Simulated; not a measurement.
Mg2Si: stiffness from a series of strains

```yaml
crystal:
  lattice:
    - [0.00000, 3.19500, 3.19500]
    - [3.19500, 0.00000, 3.19500]
    - [3.19500, 3.19500, 0.00000]
  atoms:
    - { symbol: Mg, position: [0.25000, 0.25000, 0.25000] }
    - { symbol: Mg, position: [0.75000, 0.75000, 0.75000] }
    - { symbol: Si, position: [0.00000, 0.00000, 0.00000] }
```

Atoms are numbered in the order listed.

The cell is COD entry 9009039, as deposited and not checked against the literature; nothing was relaxed. It differs from other determinations.

These are results of DFT, PBE, all-electron LAPW, scalar-relativistic, not measurements.

The runs use a Γ-centred 9×9×9 k mesh, Fermi–Dirac smearing of 0.05 eV, basis error target 0.5 meV/atom, no spin polarisation.

The strain is applied along the Cartesian axes of the cell as listed (the other components stay zero). Fractional coordinates are held (clamped ions).

σ is the change of stress from the unstrained cell, whose pressure is -0.65 GPa (positive in compression); in σ tension is positive, so slopes are stress–strain coefficients at that pressure.

Only quantities that a quadratic follows smoothly over the whole series are listed; rougher ones are left out.

```tsv
εxx = εyy	σzz (GPa)	σxx (GPa)
-0.0300	-1.53	-4.56
-0.0200	-0.96	-2.91
0.0000	0.00	0.00
0.0100	0.40	1.27
0.0200	0.75	2.43
0.0300	1.07	3.47
```

Task: Fit the series and read off the stiffness at zero strain.

Result: Least-squares fits y = p0 + p1 x + p2 x² to the rows give σzz (GPa): p1 = 43.1, p2 = -250; σxx (GPa): p1 = 134, p2 = -600. So 2 C12 = 43 GPa and C11 + C12 = 134 GPa.

Task: One run, at εxx = εyy = -0.0100, is withheld. Predict its row.

Result: The fits give -0.46, -1.40; the run gave -0.45, -1.39.

Time and hardware: 7 timed runs behind this (inputs of 3 atoms) needed 7 to 16 s of wall time each (median 9.6 s), on one thread of various Arm Neoverse and Intel Xeon processors. Launch command: `dft run input.yaml --threads 1 --pin off --max-ram 4096MiB --backend cpu --events-out ev --progress --plain --runs-dir out`. The hosts were shared, and the program was a development build.
